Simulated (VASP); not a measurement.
ZrN, 4 atoms in the cell. The typed cell holds 4 atoms: a = 3.209 Å, b = 3.209 Å, c = 5.517 Å, α = 90.00°, β = 90.00°, γ = 120.00°. The cell comes from a database or a generator and needn't be the stable form of this composition. The cell isn't the ideal one: atoms moved at random, drawn with an rms of 0.05 Å.

- Program: VASP 6.6.1
- Task: single point
- Functional: PBE
- Potentials or basis: VASP PAW PBE potentials, release 64 (Zr_sv, N)
- Cutoff: 520 eV
- k mesh: 10 × 10 × 5
- Occupations: fermi-dirac, width 0.05 eV
- Spin: no spin polarisation
- Further INCAR settings: ALGO = Normal; EDIFF = 1e-07; NBANDS = 25

Potentials or basis: VASP PAW PBE potentials, release 64 (Zr_sv, N).

The run is started by

```bash
$ cat potpaw_PBE.64/Zr_sv/POTCAR potpaw_PBE.64/N/POTCAR > POTCAR
$ mpirun -np 1 vasp_std > vasp.out
```

Hardware: 1 thread of Intel(R) Xeon(R) Platinum 8488C (Sapphire Rapids) (shared host).

Task: Estimate the wall time of this run.

Result: Run time: 3.4 min on 1 thread of Intel(R) Xeon(R) Platinum 8488C (Sapphire Rapids), with other jobs on the host, peak memory 0.36 GiB. Counts: scf iterations 16, k points 252.
